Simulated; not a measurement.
The system is MnPt3.

```xyz
4
Lattice="3.9000 0.0000 0.0000 0.0000 3.9000 0.0000 0.0000 0.0000 3.9000" Properties=species:S:1:pos:R:3 pbc="T T T"
Pt    1.9500    1.9500    0.0000
Pt    1.9500    0.0000    1.9500
Pt    0.0000    1.9500    1.9500
Mn    0.0000    0.0000    0.0000
```

Base run:

- Program: an electronic-structure code
- Functional: PBE
- Potentials or basis: built-in PAW
- Cutoff: 420 eV (not typed: the program's choice for these potentials)
- k mesh: 6 × 6 × 6
- Occupations: fermi-dirac, width 0.05 eV
- Spin: collinear spin, ferromagnetic start
- Starting moments: [0.0, 0.0, 0.0, 6.0] μB
- Fixed moment: 6 μB

Its results: pressure 9.6 GPa; site moments Pt +0.61; Mn +3.97 μB.

Q: After a change of settings the same cell gave: pressure 5.0 GPa; site moments Pt -0.21; Mn +3.67 μB. Which change was it?
A. fixed moment from 6 μB to 8 μB; moments at the start from [0.0, 0.0, 0.0, 6.0] to [0.0, 0.0, 0.0, 8.0]
B. fixed moment from 6 μB to 5 μB; moments at the start from [0.0, 0.0, 0.0, 6.0] to [0.0, 0.0, 0.0, 5.0]
C. fixed moment from 6 μB to 3 μB; moments at the start from [0.0, 0.0, 0.0, 6.0] to [0.0, 0.0, 0.0, 3.0]
D. fixed moment from 6 μB to 2 μB; moments at the start from [0.0, 0.0, 0.0, 6.0] to [0.0, 0.0, 0.0, 2.0]

A: C.

Caveats: the total moment is fixed, so each spin has its own Fermi level; the thresholds are loose for stress.

Time and hardware: 7 timed runs behind this (PBE single point; inputs of 4 atoms) took 3.3 to 5.8 s of wall time each (median 4.2 s), on 2 threads of Arm Neoverse V2. Launch command: `dft run input.yaml --threads 2 --pin off --max-ram 5632MiB --backend cpu --events-out ev --progress --plain --runs-dir out`. The hosts were shared, so the times are rough. The program was a development build.
